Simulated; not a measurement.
Single points with r2SCAN, PAW, spin-restricted, at the geometries given.

Question: Rank them by band gap on the k mesh, smallest first (a metal counts as zero).
A.
NaScSe2 (500 eV, 8×8×8 mesh on the cell that ran, as a rule the primitive one, fermi-dirac 0.1 eV)
```cif
data_structure
_symmetry_space_group_name_H-M 'R-3m:H'
_symmetry_Int_Tables_number 166
_cell_length_a 3.9310
_cell_length_b 3.9310
_cell_length_c 20.7712
_cell_angle_alpha 90.000
_cell_angle_beta 90.000
_cell_angle_gamma 120.000
_cell_volume 277.98
loop_
_atom_site_label
_atom_site_type_symbol
_atom_site_symmetry_multiplicity
_atom_site_Wyckoff_symbol
_atom_site_fract_x
_atom_site_fract_y
_atom_site_fract_z
_atom_site_occupancy
Na1 Na 3 a 0.00000 0.00000 0.00000 1
Sc1 Sc 3 b 0.66667 0.33333 0.83333 1
Se1 Se 6 c 0.33333 0.66667 0.90625 1
```
B.
SrGaGeH (500 eV, 9×9×7 mesh on the cell that ran, as a rule the primitive one, fermi-dirac 0.1 eV)
```cif
data_structure
_symmetry_space_group_name_H-M 'P3m1'
_symmetry_Int_Tables_number 156
_cell_length_a 4.3650
_cell_length_b 4.3650
_cell_length_c 5.0547
_cell_angle_alpha 90.000
_cell_angle_beta 90.000
_cell_angle_gamma 120.000
_cell_volume 83.41
loop_
_atom_site_label
_atom_site_type_symbol
_atom_site_symmetry_multiplicity
_atom_site_Wyckoff_symbol
_atom_site_fract_x
_atom_site_fract_y
_atom_site_fract_z
_atom_site_occupancy
Sr1 Sr 1 a 0.00000 0.00000 0.00000 1
Ge1 Ge 1 b 0.33333 0.66667 0.45210 1
H1 H 1 c 0.66667 0.33333 0.93660 1
Ga1 Ga 1 c 0.66667 0.33333 0.60060 1
```
C.
Rb2PdC2 (500 eV, 6×6×5 mesh on the cell that ran, as a rule the primitive one, fermi-dirac 0.1 eV)
Space group P-3m1 (No. 164). a = 5.435 Å, b = 5.435 Å, c = 5.365 Å, α = 90.00°, β = 90.00°, γ = 120.00°
| atom | site | symmetry | x | y | z |
| --- | --- | --- | --- | --- | --- |
| C | 2c | 3m. | 0.0000 | 0.0000 | 0.3809 |
| Rb | 2d | 3m. | 0.6667 | 0.3333 | 0.2775 |
| Pd | 1a | -3m. | 0.0000 | 0.0000 | 0.0000 |

Answer: B (0.57 eV), A (1.66 eV), C (2.11 eV).

Origins: NaScSe2, a database entry at a rescaled volume; SrGaGeH, a known structure type with other elements, at an estimated volume; Rb2PdC2, a database entry at a rescaled volume. Caveats for one or more cells: an odd or shifted mesh can miss the band edges, so this level's true gap may be smaller; the mesh misses a band edge that the path finds.

Time and hardware: 3 timed runs behind this (inputs of 4 to 5 atoms) took 61 to 80 s of wall time each, on one thread (processor not recorded). The program was a development build.
